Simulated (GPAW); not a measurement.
# LuSe (Fm-3m) in GPAW: convergence with bands over the usual count

Aim: find how far bands over the usual count must go before the results for LuSe settle, at LDA. This setting moves, with any that are tied to it; all else stays.

Everything below comes from runs of GPAW 26.7.0. Logs are shortened: lines on timing, memory, paths and dates and some standing lists are left out, and cuts for length are marked. The log counts tension as positive stress, the text compression.

### Step 1. The crystal as given

The structure is cubic, space group Fm-3m (No. 225). The conventional cell has a = 5.576 Å, b = 5.576 Å, c = 5.576 Å, α = 90.00°, β = 90.00°, γ = 90.00°. Lu (site symmetry m-3m) has 6 Se at 2.79 Å as nearest neighbours. Se (site symmetry m-3m) is surrounded by 6 Lu at 2.79 Å.

### Step 2. With bands over the usual count 0.72

run.py reads:

```python
from ase.dft.bandgap import bandgap
from ase.io import read, write
from ase.units import GPa
from gpaw import GPAW, PW

atoms = read('LuSe.xyz')

calc = GPAW(mode=PW(800),
            xc='LDA',
            kpts={'size': (6, 6, 6), 'gamma': True},
            occupations={'name': 'fermi-dirac', 'width': 0.05},
            nbands=22,
            convergence={'density': 1e-05, 'energy': 1e-05},
            maxiter=100,
            txt='gpaw.txt')
atoms.calc = calc
energy = atoms.get_potential_energy()
forces = atoms.get_forces()
stress = atoms.get_stress()
calc.write('gs.gpw')
write('result.traj', atoms)
print(f'Energy: {energy:.6f} eV')
print('Forces (eV/A):')
print(forces.round(4))
print('Stress (GPa):', (stress / GPa).round(3))
print('Fermi level:', round(calc.get_fermi_level(), 4), 'eV')
print(f'Gap: {bandgap(calc)[0]:.4f} eV, direct: {bandgap(calc, direct=True)[0]:.4f} eV')
```

LuSe.xyz reads:

```xyz
2
Lattice="0.0000000000 2.7880000000 2.7880000000 2.7880000000 0.0000000000 2.7880000000 2.7880000000 2.7880000000 0.0000000000" Properties=species:S:1:pos:R:3 pbc="T T T"
Lu     0.0000000000      0.0000000000      0.0000000000
Se     2.7880000000      2.7880000000      2.7880000000
```

Potentials or basis: the program's PAW data sets (release 1.2.1) made for this functional, pw.

Run with:

```sh
OMP_NUM_THREADS=1 python run.py
```

Run time: 17 s. Hardware: 1 thread of Arm Neoverse V2, shared host; peak memory 0.19 GiB.

Results:

* Free energy: -12.1526 eV
* Pressure: -3.9 GPa
* Band gap on the k mesh: none (metal or under the smearing width)

### Step 3. With bands over the usual count 0.8

Changes to run.py since step 2:

```diff
@@ -11,3 +11,3 @@
             occupations={'name': 'fermi-dirac', 'width': 0.05},
-            nbands=22,
+            nbands=24,
             convergence={'density': 1e-05, 'energy': 1e-05},
```

LuSe.xyz is that of step 2.

Potentials or basis: the program's PAW data sets (release 1.2.1) made for this functional, pw.

Run with:

```sh
OMP_NUM_THREADS=1 python run.py
```

Wall time 19 s (1 thread of Arm Neoverse V2, shared host); peak memory 0.2 GiB.

The run converged. Its results:

- Free energy: -12.1526 eV
- Pressure: -3.9 GPa
- Band gap on the k mesh: none (metal or under the smearing width)

### Step 4. With bands over the usual count 0.9

Changes to run.py since step 3:

```diff
@@ -11,3 +11,3 @@
             occupations={'name': 'fermi-dirac', 'width': 0.05},
-            nbands=24,
+            nbands=27,
             convergence={'density': 1e-05, 'energy': 1e-05},
```

LuSe.xyz is that of step 3.

Run with:

```sh
OMP_NUM_THREADS=1 python run.py
```

Run time: 20 s. Hardware: 1 thread of Arm Neoverse V2, shared host; peak memory 0.2 GiB.

The run converged. Its results:

```yaml
Free_energy: -12.1526 eV
Pressure: -3.9 GPa
Band_gap_on_the_k_mesh: none (metal or under the smearing width)
```

### Step 5. With bands over the usual count 1

Changes to run.py since step 4:

```diff
@@ -11,3 +11,3 @@
             occupations={'name': 'fermi-dirac', 'width': 0.05},
-            nbands=27,
+            nbands=30,
             convergence={'density': 1e-05, 'energy': 1e-05},
```

LuSe.xyz is that of step 4.

Run with:

```sh
OMP_NUM_THREADS=1 python run.py
```

Run time: 21 s. Hardware: 1 thread of Arm Neoverse V2, shared host; peak memory 0.2 GiB.

It converged, with:

```
Free energy            : -12.1526 eV
Pressure               : -3.9 GPa
Band gap on the k mesh : none (metal or under the smearing width)
```

### Step 6. With bands over the usual count 1.3

Changes to run.py since step 5:

```diff
@@ -11,3 +11,3 @@
             occupations={'name': 'fermi-dirac', 'width': 0.05},
-            nbands=30,
+            nbands=39,
             convergence={'density': 1e-05, 'energy': 1e-05},
```

LuSe.xyz is that of step 5.

Potentials or basis: the program's PAW data sets (release 1.2.1) made for this functional, pw.

Run with:

```sh
OMP_NUM_THREADS=1 python run.py
```

It took 28 s on 1 thread of Arm Neoverse V2, shared host; peak memory 0.2 GiB.

Results (log left out):

* Free energy: -12.1526 eV
* Pressure: -3.9 GPa
* Band gap on the k mesh: none (metal or under the smearing width)

### Step 7. With bands over the usual count 1.7

Changes to run.py since step 6:

```diff
@@ -11,3 +11,3 @@
             occupations={'name': 'fermi-dirac', 'width': 0.05},
-            nbands=39,
+            nbands=50,
             convergence={'density': 1e-05, 'energy': 1e-05},
```

LuSe.xyz is that of step 6.

Run with:

```sh
OMP_NUM_THREADS=1 python run.py
```

Wall time 37 s (1 thread of Arm Neoverse V2, shared host); peak memory 0.21 GiB.

It converged, with:

| Item | Value |
| --- | --- |
| Free energy | -12.1526 eV |
| Pressure | -3.9 GPa |
| Band gap on the k mesh | none (metal or under the smearing width) |

### Step 8. With bands over the usual count 2.5

Changes to run.py since step 7:

```diff
@@ -11,3 +11,3 @@
             occupations={'name': 'fermi-dirac', 'width': 0.05},
-            nbands=50,
+            nbands=74,
             convergence={'density': 1e-05, 'energy': 1e-05},
```

LuSe.xyz is that of step 7.

Potentials or basis: the program's PAW data sets (release 1.2.1) made for this functional, pw.

Run with:

```sh
OMP_NUM_THREADS=1 python run.py
```

gpaw.txt:

```text
__  _  _
 | _ |_)|_||  |
 |__||  | ||/\| - 26.7.0

Input parameters:
  mode=PW(ecut=800.0),
  convergence={'density': 1e-05, 'energy': 1e-05},
  kpts=MonkhorstPack(size=(6, 6, 6), gamma=True),
  maxiter=100,
  nbands=74,
  occupations=Occupations(name='fermi-dirac', width=0.05),
  xc=XC(name='LDA')

Diagonalizing LCAO Hamiltonian
Converting LCAO to pw mode

                Se

       Lu

Atoms  # Å, Bohr magnetons
|   | symbol |        x |        y |        z |    initial magnetic moments |
|---|--------|----------|----------|----------|-----------------------------|
| 0 |     Lu | 0.000000 | 0.000000 | 0.000000 | ( 0.0000,  0.0000,  0.0000) |
| 1 |     Se | 2.788000 | 2.788000 | 2.788000 | ( 0.0000,  0.0000,  0.0000) |

Unit cell  # Å
| periodic |        x |        y |        z |  lengths |    angles |
|----------|----------|----------|----------|----------|-----------|
|      yes | 0.000000 | 2.788000 | 2.788000 | 3.942827 | 60.000000 |
|      yes | 2.788000 | 0.000000 | 2.788000 | 3.942827 | 60.000000 |
|      yes | 2.788000 | 2.788000 | 0.000000 | 3.942827 | 60.000000 |

Number of symmetries: 48
Symmetry operations  # r_c * U_cc + t_c -> r_c
|    | kind |            matrix            |
|----|------|------------------------------|
|  0 |  σ   |  1, 0, 0,  1, 0,-1,  1,-1, 0 |
|  1 |  C2  |  1, 0, 0,  1,-1, 0,  1, 0,-1 |
|  2 |  E   |  1, 0, 0,  0, 1, 0,  0, 0, 1 |
|  3 |  σ   |  1, 0, 0,  0, 0, 1,  0, 1, 0 |
|  4 |  C4  |  1, 0,-1,  1, 0, 0,  1,-1, 0 |
|  5 |  S6  |  1, 0,-1,  1,-1, 0,  1, 0, 0 |
|  6 |  σ   |  1, 0,-1,  0, 1,-1,  0, 0,-1 |
|  7 |  C3  |  1, 0,-1,  0, 0,-1,  0, 1,-1 |
|  8 |  S6  |  1,-1, 0,  1, 0, 0,  1, 0,-1 |
|  9 |  C4  |  1,-1, 0,  1, 0,-1,  1, 0, 0 |
| 10 |  C3  |  1,-1, 0,  0,-1, 1,  0,-1, 0 |
| 11 |  σ   |  1,-1, 0,  0,-1, 0,  0,-1, 1 |
| 12 |  σ   |  0, 1, 0,  1, 0, 0,  0, 0, 1 |
| 13 |  C4  |  0, 1, 0,  0, 1,-1, -1, 1, 0 |
| 14 |  C3  |  0, 1, 0,  0, 0, 1,  1, 0, 0 |
| 15 |  S6  |  0, 1, 0, -1, 1, 0,  0, 1,-1 |
| 16 |  C2  |  0, 1,-1,  1, 0,-1,  0, 0,-1 |
| 17 |  σ   |  0, 1,-1,  0, 1, 0, -1, 1, 0 |
| 18 |  S4  |  0, 1,-1,  0, 0,-1,  1, 0,-1 |
| 19 |  C4  |  0, 1,-1, -1, 1, 0,  0, 1, 0 |
| 20 |  C3  |  0, 0, 1,  1, 0, 0,  0, 1, 0 |
| 21 |  σ   |  0, 0, 1,  0, 1, 0,  1, 0, 0 |
| 22 |  S6  |  0, 0, 1,  0,-1, 1, -1, 0, 1 |
| 23 |  C4  |  0, 0, 1, -1, 0, 1,  0,-1, 1 |
| 24 |  S4  |  0, 0,-1,  1, 0,-1,  0, 1,-1 |
| 25 |  C3  |  0, 0,-1,  0, 1,-1,  1, 0,-1 |
| 26 |  C2  |  0, 0,-1,  0,-1, 0, -1, 0, 0 |
| 27 |  S6  |  0, 0,-1, -1, 0, 0,  0,-1, 0 |
| 28 |  S4  |  0,-1, 1,  1,-1, 0,  0,-1, 0 |
| 29 |  C4  |  0,-1, 1,  0, 0, 1, -1, 0, 1 |
| 30 |  C2  |  0,-1, 1,  0,-1, 0,  1,-1, 0 |
| 31 |  σ   |  0,-1, 1, -1, 0, 1,  0, 0, 1 |
| 32 |  C3  |  0,-1, 0,  1,-1, 0,  0,-1, 1 |
| 33 |  S6  |  0,-1, 0,  0, 0,-1, -1, 0, 0 |
| 34 |  S4  |  0,-1, 0,  0,-1, 1,  1,-1, 0 |
| 35 |  C2  |  0,-1, 0, -1, 0, 0,  0, 0,-1 |
| 36 |  C2  | -1, 1, 0,  0, 1, 0,  0, 1,-1 |
| 37 |  S6  | -1, 1, 0,  0, 1,-1,  0, 1, 0 |
| 38 |  S4  | -1, 1, 0, -1, 0, 1, -1, 0, 0 |
| 39 |  C3  | -1, 1, 0, -1, 0, 0, -1, 0, 1 |
| 40 |  S6  | -1, 0, 1,  0, 0, 1,  0,-1, 1 |
| 41 |  C2  | -1, 0, 1,  0,-1, 1,  0, 0, 1 |
| 42 |  C3  | -1, 0, 1, -1, 1, 0, -1, 0, 0 |
| 43 |  S4  | -1, 0, 1, -1, 0, 0, -1, 1, 0 |
| 44 |  C2  | -1, 0, 0,  0, 0,-1,  0,-1, 0 |
| 45 |  i   | -1, 0, 0,  0,-1, 0,  0, 0,-1 |
| 46 |  σ   | -1, 0, 0, -1, 1, 0, -1, 0, 1 |
| 47 |  C2  | -1, 0, 0, -1, 0, 1, -1, 1, 0 |

BZ-sampling:
  Number of BZ points: 216
  Number of IBZ points: 16

  Monkhorst-Pack size: [6, 6, 6]
  Monkhorst-Pack shift: [0.08333333333333333, 0.08333333333333333, 0.08333333333333333]

K-points  # in reciprocal-cell coordinates
|     |                                coordinates |     weight |
|-----|--------------------------------------------|------------|
|   0 | (  0.00000000,   0.00000000,   0.00000000) | 0.00462963 |
|   1 | (  0.16666667,   0.16666667,   0.00000000) | 0.02777778 |
|   2 | (  0.16666667,   0.16666667,   0.16666667) | 0.03703704 |
|   3 | (  0.33333333,   0.16666667,   0.16666667) | 0.05555556 |
|   4 | (  0.33333333,   0.33333333,  -0.33333333) | 0.05555556 |
|   5 | (  0.33333333,   0.33333333,   0.00000000) | 0.02777778 |
|   6 | (  0.33333333,   0.33333333,   0.16666667) | 0.11111111 |
|   7 | (  0.33333333,   0.33333333,   0.33333333) | 0.03703704 |
|   8 | (  0.50000000,   0.33333333,  -0.33333333) | 0.11111111 |
|   9 | (  0.50000000,   0.33333333,  -0.16666667) | 0.05555556 |
| ... |                                            |            |
|  15 | (  0.50000000,   0.50000000,   0.50000000) | 0.01851852 |

Plane wave coefficients: 2252
Cutoff: 800.0 eV

Spin-components: 1 (collinear spins)
Bands:           74
Projectors:      13
Spin-degeneracy: 2
Datatype:        complex128

Parallelization:
  kpt:    1
  domain: 1
  band:   1

Density:
  Valence electrons: 31.0
  Components: 1
  Grid points: [27 27 27]
  Charge: 0.0  # |e|

Potential:
  Grid points: [27 27 27]

species:
  Lu:
    name:    Lutetium
    Z:       71.0
    valence: 25
    core:    46
    charge:  0.0  # [|e|]
    compensation charges:
      type: gauss
      rc: 0.35  # [Å]
      lmax: 2
    cutoffs:
      filter: 1.17  # [Å]
      core: 1.59  # [Å]
    projectors
    | kind |    occ | energy [eV] | rcut [Å] |
    |------|--------|-------------|----------|
    |   5s |  2.000 |     -61.195 |    1.164 |
    |   6s |  2.000 |      -4.801 |    1.164 |
    |   5p |  6.000 |     -31.786 |    1.164 |
    |   6p |  0.000 |      -1.396 |    1.164 |
    |   5d |  1.000 |      -1.916 |    1.164 |
    |   4f | 14.000 |      -9.801 |    1.164 |
    |    d |        |      25.296 |    1.164 |
    |    f |        |      17.411 |    1.164 |

    Using partial waves for Lu as LCAO basis

  Se:
    name:    Selenium
    Z:       34.0
    valence: 6
    core:    28
    charge:  0.0  # [|e|]
    compensation charges:
      type: gauss
      rc: 0.27  # [Å]
      lmax: 2
    cutoffs:
      filter: 1.77  # [Å]
      core: 2.67  # [Å]
    projectors
    | kind |    occ | energy [eV] | rcut [Å] |
    |------|--------|-------------|----------|
    |   4s |  2.000 |     -17.472 |    0.847 |
    |   4p |  4.000 |      -6.656 |    1.005 |
    |    s |        |       9.739 |    0.847 |
    |    p |        |      20.555 |    1.005 |
    |    d |        |       0.000 |    0.847 |

    Using partial waves for Se as LCAO basis

Reference energy: -462064.332715  # eV

eigensolver:
  PPCG
  Converge bands: occupied
  niter=2

density mixing:
  MSR1-Mixer
  Pratt-step length: 0.05
  Maximum mixing coefficient: 0.75
  Old densities: 10
  SVD Regularization: 0.005
  Good broyden scale: 1.0
  Trust region scale: 1.0
  Backstep threshold: 4.0
  History deletion threshold: 6.0
  Fourier metric: weight=20.0, sigma=0.015

occupation numbers:
  Fermi-Dirac:
    width: 0.0500  # eV

poisson solver:
  ecut: 6400.0  # eV

xc functional:
  name: None

convergence criteria:
[... 6 lines left out ...]
|iter     | |      energy | eigst |  dens |
|---------|-|-------------|-------|-------|
|iter:   1| |  -12.066116 | +0.22 |       |
|iter:   2| |  -12.287549 | -1.65 | -1.63 |
|iter:   3| |-29613.240795 | +4.06 | -1.61 |
|iter:   4| |   15.748225 | +2.11 | +0.75 |
|iter:   5| |  -11.984255 | +0.25 | -0.75 |
|iter:   6| |  -12.394550 | -2.06 | -1.68 |
|iter:   7| |  -12.384194 | -3.54 | -1.62 |
|iter:   8| |  -12.222070 | -3.64 | -1.62 |
|iter:   9| |  -12.170119 | -4.26 | -1.79 |
|iter:  10| |  -12.153964 | -4.57 | -1.98 |
|iter:  11| |  -12.150818 | -4.84 | -2.36 |
|iter:  12| |  -12.150772 | -6.20 | -3.20 |
|iter:  13| |  -12.150772c| -8.31c| -3.90 |
|iter:  14| |  -12.150771c| -7.46c| -4.55 |
|iter:  15| |  -12.150771c| -9.21c| -5.49c|

Converged in 15 steps
Energy contributions relative to reference atoms: (reference = -462064.332715)

Energy contributions:
  Kinetic:           7.561018
  Coulomb:          -5.591587
  Zero:             -0.092546
  External:          0.000000
  Xc:              -14.025828
  Entropy:          -0.003656
  Spinorbit:         0.000000
  ----------------------------
  Free energy:     -12.152600
  Extrapolated:    -12.150771

dipole moment: (-25.557161, -25.557161, -25.557161)  # |e|*Ang

Fermi level: 10.691
Eigenvalues  # (at kpt = [0.000, 0.000, 0.000])
| band index |      eig [eV] | occ [0-2] |
|------------|---------------|-----------|
|          0 |       -46.692 |     2.000 |
|        ... |               |           |
|         10 |         4.607 |     2.000 |
|         11 |         4.607 |     2.000 |
|         12 |         7.794 |     2.000 |
|         13 |         7.794 |     2.000 |
|         14 |         7.794 |     2.000 |
|         15 |        10.451 |     1.984 |
[... 8 lines left out ...]
|         24 |        24.014 |     0.000 |
|         25 |        24.381 |     0.000 |
|        ... |               |           |
|         73 |        72.667 |     0.000 |

No gap
No difference between direct/indirect transitions

Forces  # eV/Ang
|        x |        y |        z |
|----------|----------|----------|
|  0.00000 | -0.00000 | -0.00000 |  # Lu   0
| -0.00000 |  0.00000 |  0.00000 |  # Se   1

Stress tensor  # eV/Ang^3
|        x |         y |         z |
|----------|-----------|-----------|
| 0.024319 |  0.000000 |  0.000000 |
| 0.000000 |  0.024319 | -0.000000 |
| 0.000000 | -0.000000 |  0.024319 |

# Writing to gs.gpw (mode='')
```

Run time: 80 s. Hardware: 1 thread of Arm Neoverse V2, shared host; peak memory 0.22 GiB.

What came out:

```
Free energy            : -12.1526 eV
Pressure               : -3.9 GPa
Band gap on the k mesh : none (metal or under the smearing width)
```

### Step 9. Result

```tsv
bands over the usual count	energy less the tightest run, at zero smearing (meV/atom)	SCF cycles	CPU time (s)	peak memory (GiB)
0.72	0.00	10	17	0.19
0.8	0.00	10	19	0.2
0.9	0.00	10	20	0.2
1	0.00	10	21	0.2
1.3	0.00	10	28	0.2
1.7	0.00	10	37	0.21
2.5	0.00	15	80	0.22
```

Against the tightest run, the energy stays within 1 meV/atom from 0.72 on. The tightest run that finished is the yardstick and may itself not be fully converged.

Caveats: one-centre terms of the f shell are cut off.
